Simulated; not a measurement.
Ni$_{3}$Sn: enthalpy against pressure

Ni$_{3}$Sn, Fm-3m, a = 5.847 Å. The structure is a COD entry; whether it is the stable form wasn't checked. The program: PBEsol, PAW, 420 eV, Γ-centred 12×12×12 mesh on 4 atoms, Gaussian smearing 0.10 eV; no spin polarisation. Cell and atoms are relaxed at each pressure, and no other structure is tried, so the rows at high pressure may lie past a change of phase. y is the enthalpy over the state at zero pressure; there V0 = 12.491 Å³/atom. The pressures are the targets, met within 0.06 GPa.

```tsv
P (GPa)	y (eV/atom)
-3.0	-0.2358
0.0	0.0000
3.0	0.2320
8.0	0.6113
15.0	1.1285
30.0	?
60.0	4.1840
```

**Question.** Fit y = c1 P + c2 P² + c3 P³ to the other rows, say what c1 and c2 mean, and predict the missing value.

**Answer.** Least squares on the rows shown. y = 0.077935 P − 0.00019507 P² + 9.7286×10⁻⁷ P³. Since dH/dP = V, c1 is V0: 0.077935 eV/GPa × 160.2 = 12.485 Å³ against 12.491; c2 = −V0/(2B0) gives B0 = 200 GPa, where a Birch–Murnaghan fit to the volumes of the same runs (not shown) gives 188 GPa: a cubic over this range folds the higher terms into c2. At P = 30.0 the fit asked for gives 2.1888 eV/atom. The run gave 2.1922 eV/atom, so the fit is 0.0034 eV/atom too low, 0.077 % of the span of the series, against an rms of 0.0001 eV/atom on the fitted rows. With a term in P⁴ added, a fit to the same known rows predicts 2.1939 eV/atom, a smaller miss on the other side.

The mesh isn't the same in all rows (12×12×12, 14×14×14).

Time and hardware: 7 of the runs behind this (inputs of 4 atoms) took 24 to 70 s of wall time each (median 31 s), on one thread of Arm Neoverse N1 or Arm Neoverse V1. Among them: PBEsol cell relaxation, 70 s. Launch command: `dft run input.yaml --threads 1 --pin off --max-ram 2560MiB --backend cpu --events-out ev --progress --plain --runs-dir out`. The hosts were shared, so the times are rough. The program was a development build.
